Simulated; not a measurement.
**Ge (Fd-3m), clamped-ion strain scan**

Theory: DFT PBEsol, scalar-relativistic, plane waves, PAW. Cutoff 420 eV, Γ-centred 18×18×18 k-points, Gaussian smearing of 0.15 eV. No spin polarisation. Energies are free energies at this smearing, counted from the undisturbed cell; pressure is positive in compression.

Reference structure (relaxed at this level):

```
Ge
1.0
     0.00000    2.83788    2.83788
     2.83788    0.00000    2.83788
     2.83788    2.83788    0.00000
Ge
2
Direct
  0.50000 0.50000 0.50000
  0.75000 0.75000 0.75000
```

The cell is strained by ε times the Voigt pattern (0, 1, 0, 0, 0, 0) (xx, yy, zz, yz, xz, xy; engineering shear) with fractional coordinates fixed.

```csv
ε,ΔE (meV/atom),"stress summed along the pattern (GPa, tension positive)",pressure (GPa),gap on the mesh (eV)
-0.0200,3.4,-2.37,1.4,0.03
-0.0150,1.9,-1.76,1.1,0.05
-0.0100,0.8,-1.17,0.7,0.00
0.0000,0.0,-0.01,0.0,0.00
0.0050,0.2,0.56,-0.3,0.00
0.0150,1.8,1.67,-1.0,0.00
0.0200,3.2,2.21,-1.3,0.00
```

Timing: 7 of the runs behind this (PBEsol single point; inputs of 2 atoms) took 12 to 22 s of wall time each (median 22 s), on one thread of Arm Neoverse V2. The hosts were shared, so the times are rough. The program was a development build.
